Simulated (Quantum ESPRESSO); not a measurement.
The system is BaC2.

```
Ba C
1.0
    -2.20352    2.20352    3.63449
     2.20352   -2.20352    3.63449
     2.20352    2.20352   -3.63449
Ba C
1 2
Direct
  0.00000 0.00000 0.00000
  0.41299 0.41299 0.00000
  0.58701 0.58701 0.00000
```

The cell comes from a database or a generator and needn't be the stable form of this composition.

Base run:

| Property | Result |
| --- | --- |
| Program | Quantum ESPRESSO 7.5 |
| Functional | PBE |
| Potentials or basis | GBRV 1.5 PBE |
| Cutoff | 612 eV |
| Density cutoff | 4898 eV |
| k mesh | 6 × 6 × 6, shifted |
| Occupations | fermi-dirac, width 0.05 eV |
| Spin | no spin polarisation |

Its results: pressure -0.2 GPa; largest force 0.100 eV/Å; electronic dielectric tensor (diagonal) 3.28, 3.28, 3.79.

Problem. After a change of settings the same cell gave: pressure -1.8 GPa; largest force 0.259 eV/Å; electronic dielectric tensor (diagonal) 3.35, 3.35, 3.86. Which change was it?
A. functional from PBE to BLYP
B. functional from PBE to LDA; potentials or basis from GBRV 1.5 PBE to GBRV 1.5 LDA
C. functional from PBE to AM05
D. functional from PBE to WC

Solution. D.

WC binds more tightly than PBE, so the same cell stands under less pressure.

Caveats: the potentials were made for another functional, which shifts forces and pressure (some runs).

Timing: 6 timed runs behind this (inputs of 3 atoms) took 4.7 to 6 min of wall time each (median 5.5 min), on one thread of AMD EPYC 7R43 (Zen 3). The hosts were shared, so the times are rough.
